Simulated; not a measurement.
**Ca2As: response to biaxial strain in the a-b plane**

The task here is to estimate one member of a computed series from the others.

Program: an electronic-structure code. Level of theory: DFT PBEsol, scalar-relativistic, plane waves, PAW. These are calculated values, not measurements.

## The starting structure

It takes space group I4/mmm (No. 139, tetragonal). Conventional cell: a = 4.630 Å, b = 4.630 Å, c = 15.560 Å, α = 90.00°, β = 90.00°, γ = 90.00°. Around Ca (site symmetry mmm) lie 4 As at 3.13 Å and 8 Ca at 3.27 to 3.54 Å. Ca (site symmetry 4mm) is surrounded by 5 As at 3.00 to 3.32 Å. As (site symmetry 4mm) has 9 Ca at 3.00 to 3.32 Å as nearest neighbours.

Structure file:

```xyz
6
Lattice="-2.3150 2.3150 7.7800 2.3150 -2.3150 7.7800 2.3150 2.3150 -7.7800" Properties=species:S:1:pos:R:3 pbc="T T T"
Ca    0.0000    2.3150    0.0000
Ca    2.3150    0.0000    0.0000
Ca    0.0000    0.0000    5.1037
Ca    0.0000    0.0000   10.4563
As    0.0000    0.0000    2.1006
As    0.0000    0.0000   13.4594
```

The structure comes from the Crystallography Open Database.

The first run:

(A quick probe on a coarse mesh, which set the mesh and smearing, is not shown.)

The input, input.yaml:

```yaml
crystal:
  lattice:
    - [-2.315, 2.315, 7.78]
    - [2.315, -2.315, 7.78]
    - [2.315, 2.315, -7.78]
  atoms:
    - { symbol: Ca, position: [0.5, 0.0, 0.5] }
    - { symbol: Ca, position: [0.0, 0.5, 0.5] }
    - { symbol: Ca, position: [0.328, 0.328, 0.0] }
    - { symbol: Ca, position: [0.672, 0.672, 0.0] }
    - { symbol: As, position: [0.135, 0.135, 0.0] }
    - { symbol: As, position: [0.865, 0.865, 0.0] }
basis:
  ecutwfc: 420
kpoints:
  mp_grid: { grid: [6, 6, 6] }
hamiltonian:
  xc: pbesol
scf:
  occupations: { method: gaussian, width: 0.1 }
output:
  forces: true
  stress: true
  eigenvalues: true
relax:
  adjacent_minimum: "off"
  f_tol: 0.05
  max_steps: 80
  cell: { stress_tol: 0.5 }
```

Run with:

```
$ dft run input.yaml --threads 1 --pin off --max-ram 2560MiB --backend cpu --events-out ev --progress --plain --runs-dir out
```

Among the steps run: A loose first relaxation; Relaxing cell and atoms; The unstrained reference; At -1.5 %; The cell strained by +1.5 %; Strain -3.0 %.

One table of the session follows, with a row left open; its other results are not shown here.

It belongs to the step «Energy and stress against strain (a metal throughout)». Lengths are those of the vectors of the cell that was run; stresses in GPa:

| strain (%) | ΔE (meV/atom) | a (Å) | b (Å) | c (Å) |
| --- | --- | --- | --- | --- |
| -3.0 | 12.4 | 4.356 | 4.356 | 15.860 |
| -1.5 | ? | ? | ? | ? |
| +0.0 | 0.0 | 4.490 | 4.490 | 15.693 |
| +1.5 | 2.8 | 4.558 | 4.558 | 15.612 |

Estimate the missing values for strain (%) = -1.5.

Worked estimate for «ΔE (meV/atom)». A straight line through the neighbours (-3.0, 12.4) and (0.0, 0.0) gives 12.4 + (0.0 − 12.4) × (-1.5 + 3.0) / (0.0 + 3.0) = 6.2; a parabola fitted to 3 rows on both sides gives 3.2.

The run gave: ΔE (meV/atom): 2.9; a (Å): 4.423; b (Å): 4.423; c (Å): 15.774. In «ΔE (meV/atom)» the line misses by +3.3 and the parabola by +0.3.

ΔE is over the unstrained cell. Stress in GPa, positive in compression, on the Cartesian axes of the input. 

Wall times with 6 to 12 atoms in the input: PBEsol single point (2 runs), 9 to 70 s each; PBEsol cell relaxation (5 runs), 39 s to 4 min each. They ran on one thread of AMD EPYC 7R32 (Zen 2). Each time covers all that its run computed. The hosts were shared with other jobs. The program was a development build.
